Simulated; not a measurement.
CdCl2 (started from an entry of an open crystallographic database), relaxed with r2SCAN+rVV10 in a plane-wave code: space group R-3m (No. 166), trigonal; conventional cell a = 3.833 Å, c = 17.462 Å, 24.68 Å³ an atom. Around Cd lie 6 Cl at 2.64 Å; around Cl lie 3 Cd at 2.64 Å. The primitive cell holds 3 atoms in 74.05 Å³. The values are computed, non-magnetic, and not measurements.

Computed values: PBE gives a gap of 3.52 eV and PBE0 (25 % exact exchange) 5.64 eV; one over PBE's mean ε∞ is 0.287. HSE06+SOC (4×4×4) gives a least gap of 4.91 eV and a least direct gap of 5.10 eV.

**What is the density?** The cell holds 1 Cd, 2 Cl: M = 1×112.414 + 2×35.450 = 183.31 u in V = 74.05 Å³. ρ = 1.66054 × M/V = 1.66054 × 183.31/74.05 = 4.111 g/cm³, for the static r2SCAN+rVV10 lattice.

**Taking the gap as linear in the share of unscreened exchange, estimate the gap of the hybrid whose share is 1/ε∞.** The slope is (5.64 − 3.52)/0.25 = 8.48 eV per unit share, so E_g ≈ 3.52 + 8.48 × 0.287 = 5.95 eV. The run with that share gives 5.97 eV (6×6×6 mesh), +0.02 eV from the straight line.

**At what wavelength does absorption set in by HSE06+SOC, excitons left aside?** λ = 1239.84 eV nm/E: 253 nm for the least gap, where it needs phonons and is weak, and 243 nm for direct transitions. That lies in the ultraviolet, so by this gap the crystal is transparent to visible light.

Only the levels marked +SOC include spin-orbit coupling.

The meshes of the hybrids are coarse, so their gaps aren't converged to the digits shown.

Cost: 8 timed runs behind this (inputs of 3 atoms) took 3.8 s to 4.9 min of wall time each (median 60 s), on 2 threads of Intel Xeon Platinum 8488C (Sapphire Rapids). Of these: PBE band structure, 3.8 s; r2SCAN+rVV10 relaxation, 55 s; PBE0 single point, 3.8 min. Launch command: `dft run input.yaml --threads 2 --pin off --max-ram 2211MiB --backend cpu --events-out ev --progress --plain --runs-dir out`. Each time covers all that its run computed. The hosts were shared, and the program was a development build.
